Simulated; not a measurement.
## ZnSe$_{2}$: other elements on the same sites

Level of theory: DFT PBEsol, scalar-relativistic, plane waves, PAW. (420 eV cutoff, 4×4×4 k-mesh, Gaussian smearing of 0.02 eV, no spin polarisation)

Starting point, cell and atoms relaxed:

Space group Pa-3 (No. 205). a = 6.239 Å, b = 6.239 Å, c = 6.239 Å, α = 90.00°, β = 90.00°, γ = 90.00°
| atom | site | symmetry | x | y | z |
| --- | --- | --- | --- | --- | --- |
| Zn | 4a | .-3. | 0.5000 | 0.5000 | 0.0000 |
| Se | 8c | .3. | 0.1100 | 0.8900 | 0.3900 |

Each substitution replaces an element on all its sites; cell and atoms are then relaxed within the symmetry of the start. The crystals needn't be the stable forms of their compositions. Lengths are those of the primitive cell. Mesh and smearing follow each crystal's size and gap, and all runs are without spin polarisation. Gaps are Kohn–Sham gaps over the whole zone.

Energies of formation count from the elements' standard states in the same functional (gases as molecules, bromine and mercury as crystals, carbon as graphite, phosphorus as black phosphorus), at zero temperature and without zero-point motion.

| formula | V (Å³/atom) | a (Å) | b (Å) | c (Å) | gap (eV) | space group | ΔH_f (eV/atom) |
| --- | --- | --- | --- | --- | --- | --- | --- |
| ZnSe2 | 20.24 | 6.239 | 6.239 | 6.239 | 0.68 | Pa-3 (205) | -0.340 |

Question: One substitution gave 22.11 Å³/atom, a gap of 1.61 eV and a formation energy of -0.843 eV/atom. Which?
A. Zn→Mg
B. Se→O

Answer: A. MgSe2.

Cost: 10 of the runs behind this (inputs of 2 to 12 atoms) took 0.83 to 79 s of wall time each (median 17 s), on 1 to 4 threads of various Arm Neoverse and Intel Xeon processors (where recorded). Launch command of the longest: `dft run input.yaml --threads 2 --pin off --max-ram 5120MiB --backend cpu --events-out ev --progress --plain --runs-dir out`. Some hosts were shared with other jobs. The program was a development build.
